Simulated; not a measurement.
## W₂N: an elastic constant from a strain scan

Level of theory: DFT PBE, scalar-relativistic, plane waves, PAW. Cutoff 420 eV, Γ-centred 18×18×4 k-points, Gaussian smearing of 0.15 eV. Spin–orbit coupling is left out, which can shift energies with elements as heavy as these. No spin polarisation. Energies are free energies at this smearing, counted from the undisturbed cell; pressure is positive in compression.

Reference structure (relaxed at this level; with this scan's settings it stands at 0.2 GPa; it needn't be the usual structure):

```
CELL_PARAMETERS angstrom
2.83274 0.00000 0.00000
-1.41637 2.45323 0.00000
0.00000 0.00000 17.58963
ATOMIC_POSITIONS crystal
W 0.00000 0.00000 0.07587
W 0.00000 0.00000 0.92413
W 0.33333 0.66667 0.26229
W 0.66667 0.33333 0.73771
W 0.33333 0.66667 0.41742
W 0.66667 0.33333 0.58258
N 0.00000 0.00000 0.50000
N 0.33333 0.66667 0.15039
N 0.66667 0.33333 0.84961
```

The cell is strained by ε times the Voigt pattern (1, -1, 0, 0, 0, 0) (xx, yy, zz, yz, xz, xy; engineering shear) with fractional coordinates fixed. The cell holds 9 atoms in V0 = 122.24 Å³. The stress column is τ = (1/V0) dE/dε, got from the stress tensor σ (compression positive) at each point as −det(1 + εP) σ : P(1 + εP)⁻¹, with P the pattern as a tensor.

| ε | ΔE (meV/atom) | τ (GPa) |
| --- | --- | --- |
| -0.0400 | 21.363 | -13.670 |
| -0.0200 | 5.186 | -6.072 |
| 0.0000 | 0.000 | 0.000 |
| 0.0100 | 1.225 | 2.895 |
| 0.0300 | 10.511 | 8.042 |
| 0.0400 | ? | ? |

**Question.** Which combination of elastic constants does this scan measure, and how large is it?

**Answer.** For small ε, τ = τ0 + Kε with K = pᵀCp, which for this pattern is C11 + C22 − 2 C12 in the Cartesian frame shown. The parabola through τ at ε = -0.0200, 0 and 0.0100 has slope K = 294 GPa at zero. The energies per cell, E = NΔE, of the same two points give K = 2[E(ε₊)/ε₊ − E(ε₋)/ε₋]/[(ε₊ − ε₋)V0] = 300 GPa, in agreement. These are clamped-ion values.

**Question.** Predict the withheld row at ε = 0.0400 from the harmonic law, and compare.

**Answer.** ΔE = V0(τ0 ε + Kε²/2)/N = 19.953 meV/atom and τ = 11.77 GPa. The calculation gives 18.543 meV/atom and 10.93 GPa: the energy lies 7 % below the harmonic value.

Forces appear on the atoms along this scan, and letting them relax would lower the energy and soften the response. In a metal these slopes depend on the k mesh and the smearing.

Cost: 6 runs of about 15 core-minutes in all, on Arm Neoverse V2 (shared hosts).